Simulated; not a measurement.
This script for cell relaxations under several functionals of SrO, space group Fm-3m with the program's Python interface holds a mistake.

`lattice_sro.py`:
```python
"""How the lattice of SrO depends on the functional."""

import dft as az
import numpy as np

def edges_and_angles(cell):
    cell = np.asarray(cell)
    a, b, c = np.linalg.norm(cell, axis=1)
    cosines = cell[1] @ cell[2] / (b * c), cell[0] @ cell[2] / (a * c), cell[0] @ cell[1] / (a * b)
    return (a, b, c, *np.degrees(np.arccos(cosines)))

sro = (
    az.Lattice.of((0.0, 2.5663, 2.5663), (2.5663, 0.0, 2.5663), (2.5663, 2.5663, 0.0))
    .atom("Sr", (0.5, 0.5, 0.5))
    .atom("O", (0.0, 0.0, 0.0))
)

job = (
    sro.calculation()
    .basis(18 * az.Ha)
    .kpoints(4, 4, 4, spacing=0.3)
    .occupations("Fixed")
    .scf(tolerance=1e-10)
    .relax(cell=True, max_steps=30)
)

levels = [("r2scan", "d4"), ("pbe", "none"), ("pbe", "d4"), ("r2scan", "rvv10")]
print("level            a       b       c    alpha   beta  gamma  V/atom  steps")
for name, dispersion in levels:
    seen = []
    run = job.functional(name, dispersion=dispersion).session().plan()
    out = run.execute(on_event=lambda e: seen.append(e) if e["event"] == "relax_step" else None)
    cell = out.lattice.cell_ang
    label = name if dispersion == "none" else f"{name}+{dispersion}"
    print("{:13s} {:7.4f} {:7.4f} {:7.4f} {:6.2f} {:6.2f} {:6.2f}".format(label, *edges_and_angles(cell)), f"{abs(np.linalg.det(cell)) / len(out.lattice.sites):7.3f} {len(seen):5d}")
```

```console
$ python lattice_sro.py
Traceback (most recent call last):
  File "lattice_sro.py", line 21, in <module>
    .kpoints(4, 4, 4, spacing=0.3)
     ~~~~~~~^^^^^^^^^^^^^^^^^^^^^^
  ...
dft.errors.InputError: .kpoints(mesh=…, spacing=…): a call gives one of these, and each replaces what the others stated  [kpoints.mp_grid]
$ echo $?
1
```
(Library frames cut from the traceback.)

What is wrong, and how is it mended?

The fault: mesh divisions and a spacing exclude each other. The change:

```diff
--- before
+++ after
@@ -20,3 +20,3 @@
     .basis(18 * az.Ha)
-    .kpoints(4, 4, 4, spacing=0.3)
+    .kpoints(6, 6, 6, center="gamma")
     .occupations("Fixed")
```

After the fix:

`python lattice_sro.py` gives:
```text
level            a       b       c    alpha   beta  gamma  V/atom  steps
DeckWarning: basis.ecutwfc = 489.804952427784 eV is below the records' recommended 500 eV, and the density's cutoff is lower with it unless basis.ecutrho_ratio is high enough to keep the records' density cutoff: compare with a run at a higher cutoff
r2scan+d4      3.6408  3.6408  3.6408  60.00  60.00  60.00  17.063     4
pbe            3.6731  3.6731  3.6731  60.00  60.00  60.00  17.521     5
pbe+d4         3.6500  3.6500  3.6500  60.00  60.00  60.00  17.193     4
r2scan+rvv10   3.6349  3.6349  3.6349  60.00  60.00  60.00  16.980     4
```
(Warnings from the package without file and line.)

What to keep in mind:
- The cutoff lies under the one recommended for these potentials in some of the runs.
- Forces vanish by symmetry, so the ions can't move, and the end may be a saddle.
- Edges and angles are those of the cell as typed, here a primitive one, not of the conventional cell.
- Of the deposited cell: the entry's cell lengths or inner coordinates differ somewhat from later room-temperature determinations.
- The starting cell is as deposited in a crystallographic database; the results hold for this polymorph, which needn't be the stable one.
- Run time: 20 s on 1 thread of Arm Neoverse V2, on a shared host, peak memory 0.49 GiB.
